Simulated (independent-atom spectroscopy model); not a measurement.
Simulated microprobe data: single-scattering Monte Carlo (8000 tracks, Dirac elastic cross sections, Joy-Luo stopping), k-ratios against notional pure-element standards, absorption on the way out, no fluorescence or Coster-Kronig feeding. H to Be give no line.

Task: At 10 keV and take-off angle 52.5° a compound of density 4.517 g/cm³ gives the k-ratios Ca Kα 0.141, In Lα 0.627, P Kα 0.200. It holds only these elements. What is its simplest formula?

Result: The composition follows by iterating the matrix correction: CaIn₂P₂, with mass fractions Ca 12.1 %, In 69.2 %, P 18.7 %. The matrix corrections, mass fraction over k-ratio, are Ca 0.86, In 1.10, P 0.93; the escaping fractions of the generated X-rays are Ca 0.97, In 0.95, P 0.88.

Run: 0.47 s of CPU time on 1 thread of Intel(R) Xeon(R) Processor @ 2.60GHz (shared host), peak memory 0.87 GiB. The time includes the standards where they had not yet been cached.
